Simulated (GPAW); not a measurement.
# TiO (Pm-3m) in GPAW: a series of runs

One crystal, TiO, is run at these levels: PBEsol; tasks: relaxation of cell and atoms.

Program: GPAW 26.7.0. These are calculated values, not measurements. Logs are shortened: lines on timing, memory, paths and dates and some standing lists are left out, and cuts for length are marked. The log counts tension as positive stress, the text compression.

### Step 1. The crystal as given

Symmetry: Pm-3m, No. 221, cubic system. Conventional cell: a = 4.087 Å, b = 4.087 Å, c = 4.087 Å, α = 90.00°, β = 90.00°, γ = 90.00°. Around Ti (site symmetry 4/mmm) lie 4 O at 2.04 Å. O (site symmetry 4/mmm) has 4 Ti at 2.04 Å as nearest neighbours.

The cell comes from a database or a generator and needn't be the stable form of this composition.

### Step 2. Relaxation of cell and atoms, PBEsol, target pressure 20 GPa, at which the enthalpy is minimised

File run.py:

```python
from ase import Atoms
from ase.filters import FrechetCellFilter
from ase.io import write
from ase.optimize import BFGS
from ase.units import GPa
from gpaw import GPAW, PW, setup_paths

setup_paths.insert(0, '.')

atoms = Atoms(['Ti', 'Ti', 'Ti', 'O', 'O', 'O'],
              cell=[[4.086668, 0.0, 0.0],
                    [0.0, 4.086668, 0.0],
                    [0.0, 0.0, 4.086668]],
              scaled_positions=[[0.5, 0.0, 0.5],
                                [0.0, 0.5, 0.5],
                                [0.5, 0.5, 0.0],
                                [0.0, 0.0, 0.5],
                                [0.5, 0.0, 0.0],
                                [0.0, 0.5, 0.0]],
              pbc=True)

calc = GPAW(mode=PW(800),
            xc='PBEsol',
            kpts={'size': (5, 5, 5), 'gamma': True},
            occupations={'name': 'fermi-dirac', 'width': 0.05},
            nbands=49,
            convergence={'density': 1e-05, 'forces': 0.0001},
            maxiter=150,
            txt='gpaw.txt')
atoms.calc = calc
opt = BFGS(FrechetCellFilter(atoms, scalar_pressure=20 * GPa), trajectory='relax.traj', logfile='-')
done = opt.run(fmax=0.02, steps=60)
calc.write('gs.gpw')
write('result.traj', atoms)
print('Converged:', done)
print('Cell:', atoms.cell.cellpar().round(4))
print('Volume:', round(atoms.get_volume(), 4))
print(atoms.get_scaled_positions().round(5))
```

Potentials or basis: PAW data sets generated in the run's folder for this functional, pw.

Launch:

```console
$ gpaw-setup -f PBEsol O Ti
$ OMP_NUM_THREADS=1 python run.py
```

gpaw.txt:

```text
__  _  _
 | _ |_)|_||  |
 |__||  | ||/\| - 26.7.0

Input parameters:
  mode=PW(ecut=800.0),
  convergence={'density': 1e-05, 'forces': 0.0001},
  kpts=MonkhorstPack(size=(5, 5, 5), gamma=True),
  maxiter=150,
  nbands=49,
  occupations=Occupations(name='fermi-dirac', width=0.05),
  xc=XC(name='PBEsol')

Diagonalizing LCAO Hamiltonian
Converting LCAO to pw mode
    .---------.
   /|         |
  / |         |
 *  |         |
 | Ti         |
 |  .---------.
 O O  Tii    /
 |/         /
 *----O----*

Atoms  # Å, Bohr magnetons
|   | symbol |        x |        y |        z |    initial magnetic moments |
|---|--------|----------|----------|----------|-----------------------------|
| 0 |     Ti | 2.043334 | 0.000000 | 2.043334 | ( 0.0000,  0.0000,  0.0000) |
| 1 |     Ti | 0.000000 | 2.043334 | 2.043334 | ( 0.0000,  0.0000,  0.0000) |
| 2 |     Ti | 2.043334 | 2.043334 | 0.000000 | ( 0.0000,  0.0000,  0.0000) |
| 3 |      O | 0.000000 | 0.000000 | 2.043334 | ( 0.0000,  0.0000,  0.0000) |
| 4 |      O | 2.043334 | 0.000000 | 0.000000 | ( 0.0000,  0.0000,  0.0000) |
| 5 |      O | 0.000000 | 2.043334 | 0.000000 | ( 0.0000,  0.0000,  0.0000) |

Unit cell  # Å
| periodic |        x |        y |        z |  lengths |    angles |
|----------|----------|----------|----------|----------|-----------|
|      yes | 4.086668 | 0.000000 | 0.000000 | 4.086668 | 90.000000 |
|      yes | 0.000000 | 4.086668 | 0.000000 | 4.086668 | 90.000000 |
|      yes | 0.000000 | 0.000000 | 4.086668 | 4.086668 | 90.000000 |

Number of symmetries: 48
Symmetry operations  # r_c * U_cc + t_c -> r_c
|    | kind |            matrix            |
|----|------|------------------------------|
|  0 |  E   |  1, 0, 0,  0, 1, 0,  0, 0, 1 |
|  1 |  σ   |  1, 0, 0,  0, 1, 0,  0, 0,-1 |
|  2 |  σ   |  1, 0, 0,  0, 0, 1,  0, 1, 0 |
|  3 |  C4  |  1, 0, 0,  0, 0, 1,  0,-1, 0 |
|  4 |  C4  |  1, 0, 0,  0, 0,-1,  0, 1, 0 |
|  5 |  σ   |  1, 0, 0,  0, 0,-1,  0,-1, 0 |
|  6 |  σ   |  1, 0, 0,  0,-1, 0,  0, 0, 1 |
|  7 |  C2  |  1, 0, 0,  0,-1, 0,  0, 0,-1 |
|  8 |  σ   |  0, 1, 0,  1, 0, 0,  0, 0, 1 |
|  9 |  C2  |  0, 1, 0,  1, 0, 0,  0, 0,-1 |
| 10 |  C3  |  0, 1, 0,  0, 0, 1,  1, 0, 0 |
| 11 |  S6  |  0, 1, 0,  0, 0, 1, -1, 0, 0 |
| 12 |  S6  |  0, 1, 0,  0, 0,-1,  1, 0, 0 |
| 13 |  C3  |  0, 1, 0,  0, 0,-1, -1, 0, 0 |
| 14 |  C4  |  0, 1, 0, -1, 0, 0,  0, 0, 1 |
| 15 |  S4  |  0, 1, 0, -1, 0, 0,  0, 0,-1 |
| 16 |  C3  |  0, 0, 1,  1, 0, 0,  0, 1, 0 |
| 17 |  S6  |  0, 0, 1,  1, 0, 0,  0,-1, 0 |
| 18 |  σ   |  0, 0, 1,  0, 1, 0,  1, 0, 0 |
| 19 |  C4  |  0, 0, 1,  0, 1, 0, -1, 0, 0 |
| 20 |  C2  |  0, 0, 1,  0,-1, 0,  1, 0, 0 |
| 21 |  S4  |  0, 0, 1,  0,-1, 0, -1, 0, 0 |
[... 197 lines left out ...]
|         20 |         4.449 |     2.000 |
|         21 |         4.677 |     2.000 |
|         22 |         5.536 |     2.000 |
|         23 |         5.536 |     2.000 |
|         24 |         5.536 |     2.000 |
|         25 |         7.020 |     2.000 |
[... 8 lines left out ...]
|         34 |        11.881 |     0.000 |
|         35 |        11.881 |     0.000 |
|        ... |               |           |
|         48 |        25.871 |     0.000 |

No gap
No difference between direct/indirect transitions

Stress tensor  # eV/Ang^3
|         x |         y |        z |
|-----------|-----------|----------|
|  0.044559 | -0.000000 | 0.000000 |
| -0.000000 |  0.044559 | 0.000000 |
|  0.000000 |  0.000000 | 0.044559 |

Forces  # eV/Ang
|        x |        y |        z |
|----------|----------|----------|
|  0.00000 | -0.00000 | -0.00000 |  # Ti   0
| -0.00000 | -0.00000 |  0.00000 |  # Ti   1
| -0.00000 | -0.00000 | -0.00000 |  # Ti   2
| -0.00000 | -0.00000 |  0.00000 |  # O    3
|  0.00000 | -0.00000 |  0.00000 |  # O    4
|  0.00000 | -0.00000 |  0.00000 |  # O    5

Interpolating wave functions to new cell

         Ti
       O    Ti
         O    Ti
            O

Atoms  # Å, Bohr magnetons
|   | symbol |         x |         y |         z |    initial magnetic moments |
|---|--------|-----------|-----------|-----------|-----------------------------|
| 0 |     Ti |  2.033981 |  0.000000 |  2.033981 | ( 0.0000,  0.0000,  0.0000) |
| 1 |     Ti |  0.000000 |  2.033981 |  2.033981 | ( 0.0000,  0.0000,  0.0000) |
| 2 |     Ti |  2.033981 |  2.033981 | -0.000000 | ( 0.0000,  0.0000,  0.0000) |
| 3 |      O | -0.000000 | -0.000000 |  2.033981 | ( 0.0000,  0.0000,  0.0000) |
| 4 |      O |  2.033981 |  0.000000 |  0.000000 | ( 0.0000,  0.0000,  0.0000) |
| 5 |      O |  0.000000 |  2.033981 |  0.000000 | ( 0.0000,  0.0000,  0.0000) |

Unit cell  # Å
| periodic |        x |        y |        z |  lengths |    angles |
|----------|----------|----------|----------|----------|-----------|
|      yes | 4.067963 | 0.000000 | 0.000000 | 4.067963 | 90.000000 |
|      yes | 0.000000 | 4.067963 | 0.000000 | 4.067963 | 90.000000 |
|      yes | 0.000000 | 0.000000 | 4.067963 | 4.067963 | 90.000000 |

Number of symmetries: 48
Symmetry operations  # r_c * U_cc + t_c -> r_c
|    | kind |            matrix            |
|----|------|------------------------------|
|  0 |  E   |  1, 0, 0,  0, 1, 0,  0, 0, 1 |
|  1 |  σ   |  1, 0, 0,  0, 1, 0,  0, 0,-1 |
|  2 |  σ   |  1, 0, 0,  0, 0, 1,  0, 1, 0 |
|  3 |  C4  |  1, 0, 0,  0, 0, 1,  0,-1, 0 |
|  4 |  C4  |  1, 0, 0,  0, 0,-1,  0, 1, 0 |
|  5 |  σ   |  1, 0, 0,  0, 0,-1,  0,-1, 0 |
|  6 |  σ   |  1, 0, 0,  0,-1, 0,  0, 0, 1 |
|  7 |  C2  |  1, 0, 0,  0,-1, 0,  0, 0,-1 |
|  8 |  σ   |  0, 1, 0,  1, 0, 0,  0, 0, 1 |
|  9 |  C2  |  0, 1, 0,  1, 0, 0,  0, 0,-1 |
| 10 |  C3  |  0, 1, 0,  0, 0, 1,  1, 0, 0 |
| 11 |  S6  |  0, 1, 0,  0, 0, 1, -1, 0, 0 |
| 12 |  S6  |  0, 1, 0,  0, 0,-1,  1, 0, 0 |
| 13 |  C3  |  0, 1, 0,  0, 0,-1, -1, 0, 0 |
| 14 |  C4  |  0, 1, 0, -1, 0, 0,  0, 0, 1 |
| 15 |  S4  |  0, 1, 0, -1, 0, 0,  0, 0,-1 |
| 16 |  C3  |  0, 0, 1,  1, 0, 0,  0, 1, 0 |
| 17 |  S6  |  0, 0, 1,  1, 0, 0,  0,-1, 0 |
| 18 |  σ   |  0, 0, 1,  0, 1, 0,  1, 0, 0 |
| 19 |  C4  |  0, 0, 1,  0, 1, 0, -1, 0, 0 |
| 20 |  C2  |  0, 0, 1,  0,-1, 0,  1, 0, 0 |
| 21 |  S4  |  0, 0, 1,  0,-1, 0, -1, 0, 0 |
[... 223 lines left out ...]
Forces  # eV/Ang
|        x |        y |        z |
|----------|----------|----------|
|  0.00000 | -0.00000 |  0.00000 |  # Ti   0
|  0.00000 |  0.00000 |  0.00000 |  # Ti   1
|  0.00000 |  0.00000 |  0.00000 |  # Ti   2
| -0.00000 | -0.00000 |  0.00000 |  # O    3
|  0.00000 |  0.00000 |  0.00000 |  # O    4
|  0.00000 |  0.00000 | -0.00000 |  # O    5

Interpolating wave functions to new cell

         Ti
       O    Ti
         O    Ti
            O

Atoms  # Å, Bohr magnetons
|   | symbol |        x |         y |         z |    initial magnetic moments |
|---|--------|----------|-----------|-----------|-----------------------------|
| 0 |     Ti | 1.967299 | -0.000000 |  1.967299 | ( 0.0000,  0.0000,  0.0000) |
| 1 |     Ti | 0.000000 |  1.967299 |  1.967299 | ( 0.0000,  0.0000,  0.0000) |
| 2 |     Ti | 1.967299 |  1.967299 | -0.000000 | ( 0.0000,  0.0000,  0.0000) |
| 3 |      O | 0.000000 |  0.000000 |  1.967299 | ( 0.0000,  0.0000,  0.0000) |
| 4 |      O | 1.967299 | -0.000000 | -0.000000 | ( 0.0000,  0.0000,  0.0000) |
| 5 |      O | 0.000000 |  1.967299 | -0.000000 | ( 0.0000,  0.0000,  0.0000) |

Unit cell  # Å
| periodic |        x |         y |        z |  lengths |    angles |
|----------|----------|-----------|----------|----------|-----------|
|      yes | 3.934599 | -0.000000 | 0.000000 | 3.934599 | 90.000000 |
|      yes | 0.000000 |  3.934599 | 0.000000 | 3.934599 | 90.000000 |
|      yes | 0.000000 | -0.000000 | 3.934599 | 3.934599 | 90.000000 |

Number of symmetries: 48
Symmetry operations  # r_c * U_cc + t_c -> r_c
|    | kind |            matrix            |
|----|------|------------------------------|
|  0 |  E   |  1, 0, 0,  0, 1, 0,  0, 0, 1 |
|  1 |  σ   |  1, 0, 0,  0, 1, 0,  0, 0,-1 |
|  2 |  σ   |  1, 0, 0,  0, 0, 1,  0, 1, 0 |
|  3 |  C4  |  1, 0, 0,  0, 0, 1,  0,-1, 0 |
|  4 |  C4  |  1, 0, 0,  0, 0,-1,  0, 1, 0 |
|  5 |  σ   |  1, 0, 0,  0, 0,-1,  0,-1, 0 |
|  6 |  σ   |  1, 0, 0,  0,-1, 0,  0, 0, 1 |
|  7 |  C2  |  1, 0, 0,  0,-1, 0,  0, 0,-1 |
|  8 |  σ   |  0, 1, 0,  1, 0, 0,  0, 0, 1 |
|  9 |  C2  |  0, 1, 0,  1, 0, 0,  0, 0,-1 |
| 10 |  C3  |  0, 1, 0,  0, 0, 1,  1, 0, 0 |
| 11 |  S6  |  0, 1, 0,  0, 0, 1, -1, 0, 0 |
| 12 |  S6  |  0, 1, 0,  0, 0,-1,  1, 0, 0 |
| 13 |  C3  |  0, 1, 0,  0, 0,-1, -1, 0, 0 |
| 14 |  C4  |  0, 1, 0, -1, 0, 0,  0, 0, 1 |
| 15 |  S4  |  0, 1, 0, -1, 0, 0,  0, 0,-1 |
| 16 |  C3  |  0, 0, 1,  1, 0, 0,  0, 1, 0 |
| 17 |  S6  |  0, 0, 1,  1, 0, 0,  0,-1, 0 |
| 18 |  σ   |  0, 0, 1,  0, 1, 0,  1, 0, 0 |
| 19 |  C4  |  0, 0, 1,  0, 1, 0, -1, 0, 0 |
| 20 |  C2  |  0, 0, 1,  0,-1, 0,  1, 0, 0 |
| 21 |  S4  |  0, 0, 1,  0,-1, 0, -1, 0, 0 |
[... 196 lines left out ...]
|         20 |         5.753 |     2.000 |
|         21 |         5.819 |     2.000 |
|         22 |         6.722 |     2.000 |
|         23 |         6.722 |     2.000 |
|         24 |         6.722 |     2.000 |
|         25 |         8.187 |     2.000 |
[... 8 lines left out ...]
|         34 |        14.085 |     0.000 |
|         35 |        14.085 |     0.000 |
|        ... |               |           |
|         48 |        28.596 |     0.000 |

No gap
No difference between direct/indirect transitions

Stress tensor  # eV/Ang^3
|         x |         y |         z |
|-----------|-----------|-----------|
| -0.133806 |  0.000000 |  0.000000 |
|  0.000000 | -0.133806 |  0.000000 |
|  0.000000 |  0.000000 | -0.133806 |

Forces  # eV/Ang
|       x |        y |        z |
|---------|----------|----------|
| 0.00000 |  0.00000 |  0.00000 |  # Ti   0
| 0.00000 |  0.00000 |  0.00000 |  # Ti   1
| 0.00000 |  0.00000 |  0.00000 |  # Ti   2
| 0.00000 |  0.00000 | -0.00000 |  # O    3
| 0.00000 | -0.00000 |  0.00000 |  # O    4
| 0.00000 |  0.00000 |  0.00000 |  # O    5

Interpolating wave functions to new cell

         Ti
       O    Ti
         O    Ti
            O

Atoms  # Å, Bohr magnetons
|   | symbol |        x |         y |         z |    initial magnetic moments |
|---|--------|----------|-----------|-----------|-----------------------------|
| 0 |     Ti | 1.970624 | -0.000000 |  1.970624 | ( 0.0000,  0.0000,  0.0000) |
| 1 |     Ti | 0.000000 |  1.970624 |  1.970624 | ( 0.0000,  0.0000,  0.0000) |
| 2 |     Ti | 1.970624 |  1.970624 | -0.000000 | ( 0.0000,  0.0000,  0.0000) |
| 3 |      O | 0.000000 |  0.000000 |  1.970624 | ( 0.0000,  0.0000,  0.0000) |
| 4 |      O | 1.970624 | -0.000000 | -0.000000 | ( 0.0000,  0.0000,  0.0000) |
| 5 |      O | 0.000000 |  1.970624 | -0.000000 | ( 0.0000,  0.0000,  0.0000) |

Unit cell  # Å
| periodic |        x |         y |         z |  lengths |    angles |
|----------|----------|-----------|-----------|----------|-----------|
|      yes | 3.941249 | -0.000000 | -0.000000 | 3.941249 | 90.000000 |
|      yes | 0.000000 |  3.941249 | -0.000000 | 3.941249 | 90.000000 |
|      yes | 0.000000 |  0.000000 |  3.941249 | 3.941249 | 90.000000 |

Number of symmetries: 48
Symmetry operations  # r_c * U_cc + t_c -> r_c
|    | kind |            matrix            |
|----|------|------------------------------|
|  0 |  E   |  1, 0, 0,  0, 1, 0,  0, 0, 1 |
|  1 |  σ   |  1, 0, 0,  0, 1, 0,  0, 0,-1 |
|  2 |  σ   |  1, 0, 0,  0, 0, 1,  0, 1, 0 |
|  3 |  C4  |  1, 0, 0,  0, 0, 1,  0,-1, 0 |
|  4 |  C4  |  1, 0, 0,  0, 0,-1,  0, 1, 0 |
|  5 |  σ   |  1, 0, 0,  0, 0,-1,  0,-1, 0 |
|  6 |  σ   |  1, 0, 0,  0,-1, 0,  0, 0, 1 |
|  7 |  C2  |  1, 0, 0,  0,-1, 0,  0, 0,-1 |
|  8 |  σ   |  0, 1, 0,  1, 0, 0,  0, 0, 1 |
|  9 |  C2  |  0, 1, 0,  1, 0, 0,  0, 0,-1 |
| 10 |  C3  |  0, 1, 0,  0, 0, 1,  1, 0, 0 |
| 11 |  S6  |  0, 1, 0,  0, 0, 1, -1, 0, 0 |
| 12 |  S6  |  0, 1, 0,  0, 0,-1,  1, 0, 0 |
| 13 |  C3  |  0, 1, 0,  0, 0,-1, -1, 0, 0 |
| 14 |  C4  |  0, 1, 0, -1, 0, 0,  0, 0, 1 |
| 15 |  S4  |  0, 1, 0, -1, 0, 0,  0, 0,-1 |
| 16 |  C3  |  0, 0, 1,  1, 0, 0,  0, 1, 0 |
| 17 |  S6  |  0, 0, 1,  1, 0, 0,  0,-1, 0 |
| 18 |  σ   |  0, 0, 1,  0, 1, 0,  1, 0, 0 |
| 19 |  C4  |  0, 0, 1,  0, 1, 0, -1, 0, 0 |
| 20 |  C2  |  0, 0, 1,  0,-1, 0,  1, 0, 0 |
| 21 |  S4  |  0, 0, 1,  0,-1, 0, -1, 0, 0 |
[... 194 lines left out ...]
|         20 |         5.691 |     2.000 |
|         21 |         5.766 |     2.000 |
|         22 |         6.667 |     2.000 |
|         23 |         6.667 |     2.000 |
|         24 |         6.667 |     2.000 |
|         25 |         8.134 |     2.000 |
[... 8 lines left out ...]
|         34 |        13.986 |     0.000 |
|         35 |        13.986 |     0.000 |
|        ... |               |           |
|         48 |        28.470 |     0.000 |

No gap
No difference between direct/indirect transitions

Stress tensor  # eV/Ang^3
|         x |         y |         z |
|-----------|-----------|-----------|
| -0.123905 |  0.000000 |  0.000000 |
|  0.000000 | -0.123905 |  0.000000 |
|  0.000000 |  0.000000 | -0.123905 |

Forces  # eV/Ang
|        x |        y |       z |
|----------|----------|---------|
| -0.00000 | -0.00000 | 0.00000 |  # Ti   0
| -0.00000 |  0.00000 | 0.00000 |  # Ti   1
|  0.00000 | -0.00000 | 0.00000 |  # Ti   2
| -0.00000 |  0.00000 | 0.00000 |  # O    3
| -0.00000 |  0.00000 | 0.00000 |  # O    4
|  0.00000 |  0.00000 | 0.00000 |  # O    5

# Writing to gs.gpw (mode='')
```

Wall time 1.7 min (1 thread of Arm Neoverse V2, shared host); peak memory 0.25 GiB.

Results:

- Free energy: -52.9164 eV
- Relaxed volume: 10.20 Å³/atom
- Relaxed cell: a = 3.941 Å, b = 3.941 Å, c = 3.941 Å, α = 90.00°, β = 90.00°, γ = 90.00°
- Space group after relaxing (to 0.05 Å): Pm-3m (No. 221)
- Energy change on relaxing (the enthalpy is what falls): +39.8 meV/atom
- Ionic steps: 4
- Pressure after relaxing: 19.9 GPa
- Band gap on the k mesh: none (metal or under the smearing width)

Step by step:
```tsv
step	energy change (eV)	largest force (eV/Å)	pressure (GPa)	volume (Å³)
1	0.0000	0.0000	-7.14	68.25
2	-0.0314	0.0000	-4.39	67.32
3	0.2791	0.0000	21.44	60.91
4	0.2387	0.0000	19.85	61.22
```

Final structure:
```
CELL_PARAMETERS angstrom
3.94125 0.00000 0.00000
0.00000 3.94125 0.00000
0.00000 0.00000 3.94125
ATOMIC_POSITIONS crystal
Ti 0.50000 0.00000 0.50000
Ti 0.00000 0.50000 0.50000
Ti 0.50000 0.50000 0.00000
O 0.00000 0.00000 0.50000
O 0.50000 0.00000 0.00000
O 0.00000 0.50000 0.00000
```

Levels at points of the mesh, in eV from the Fermi level:
```csv
k point,band 23,band 24,band 25,band 26,band 27,band 28,band 29,band 30,band 31,band 32
"(0.00, 0.00, 0.00)",-3.33,-3.33,-3.33,-1.86,-1.86,-1.86,1.39,1.39,1.39,2.38
```

Caveat: the real-space grid changes only in steps as the cell moves; semilocal functionals often make such compounds metallic where correlation or magnetic order opens a gap, which also shifts bond lengths.

(Continued in part 2 of 2.)
